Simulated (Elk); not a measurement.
An Elk run on Pb with settings drawn from a wide range, so not all are converged; totals and levels move with the basis, and no second program has checked them. The calculation used DFT, Wu-Cohen GGA, all-electron APW+lo, Dirac cores, scalar-relativistic bands in Elk 11.2.3 with local patches. Elk's input is in atomic units.

Command: `OMP_NUM_THREADS=1 elk` The run took 22 s on 1 thread of Arm Neoverse V1, with other jobs on the host, peak memory 0.1 GiB.

```
tasks
  0
  110
  115

xctype
  26

rgkmax
  8

gmaxvr
  14

lmaxapw
  12

lmaxo
  8

lmaxi
  2

nrmtscf
  1

nempty
  4

epspot
  1e-07

epsengy
  0.0001

maxscl
  60

swidth
  0.0005

stype
  1

lradstp
  4

mixtype
  1

hmaxvr
  4

tforce
  .true.

sppath
  './'

avec
  6.61979948700 0.00000000000 0.00000000000
  -3.30989974349 5.73291452376 0.00000000000
  0.00000000000 0.00000000000 10.63352848630

atoms
  1
  'Pb.in'
  2
  0.333333333300 0.666666666700 0.250000000000   0.000 0.000 0.000
  0.666666666700 0.333333333300 0.750000000000   0.000 0.000 0.000

ngridk
  7 7 4
```

Muffin-tin radii in the species files: Pb 2.80 bohr.

The cell comes from COD entry 1537623, which wasn't checked; take it as a given geometry. The listed cell was then made from it by scaling, straining or moving an atom.

No spin–orbit coupling, which matters for the heavy atoms here.

Q: What does the run give?

A: It converged; total energy -41854.6816 Ha, charge error 0.0024 e; sphere charges Pb1 80.34, Pb2 80.34 e; gap none; Pb1 core levels 1s 87970.5, 2s 15717.0, 2p1/2 15093.1, 2p3/2 12902.9, 3s 3769.0, 3p1/2 3487.6, 3p3/2 2999.0, 3d3/2 2536.5, 3d5/2 2432.6, 4s 849.8, 4p1/2 728.0, 4p3/2 608.4, 4d3/2 410.1, 4d5/2 387.8, 4f5/2 131.1, 4f7/2 126.1, 5s 139.5, 5p1/2 98.0, 5p3/2 75.6 eV below the Fermi level; 21 SCF iterations.
